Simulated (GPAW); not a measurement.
The system is NbRu.

```
Ru Nb
1.0
     3.00000    0.00000    0.00000
     0.00000    3.00000    0.00000
     0.00000    0.00000    3.38000
Ru Nb
1 1
Direct
  0.50000 0.50000 0.50000
  0.00000 0.00000 0.00000
```

| Item | Value |
| --- | --- |
| Program | GPAW 26.7.0 |
| Task | single point |
| Functional | PBE |
| Potentials or basis | GPAW PAW data sets (gpaw-data 1.2.1) |
| Cutoff | 600 eV |
| Basis | pw |
| k mesh | 9 × 9 × 8 |
| Occupations | fermi-dirac, width 0.05 eV |
| Spin | no spin polarisation |

On this cell: pressure 11.9 GPa; largest force under 0.003 eV/Å; band gap on the k mesh none (metal or under the smearing width).

The same run follows on a disturbed copy (atoms moved at random, drawn with an rms of 0.05 Å):

```
Ru Nb
1.0
     3.00000    0.00000    0.00000
     0.00000    3.00000    0.00000
     0.00000    0.00000    3.38000
Ru Nb
1 1
Direct
  0.49761 0.51163 0.51026
  0.98821 0.99685 0.99057
```

Question: What does the disturbed cell give?

Answer: The energy (extrapolated to zero smearing) moves by +8.5 meV/atom; pressure 12.5 GPa; largest force 0.408 eV/Å; band gap on the k mesh none (metal or under the smearing width).

Forces on the atoms (eV/Å):
```
Ru  -0.148 -0.230 -0.303
Nb   0.148  0.230  0.303
```

Stress tensor (GPa, compression positive):
```
13.33  0.05  0.05
 0.05 13.11  0.08
 0.05  0.08 11.11
```

Of two timed runs behind this (PBE single point; inputs of 2 atoms), the shorter took 44 s of wall time and the longer 2.8 min, on one thread of Arm Neoverse V1. The hosts were shared with other jobs, which can slow a run.
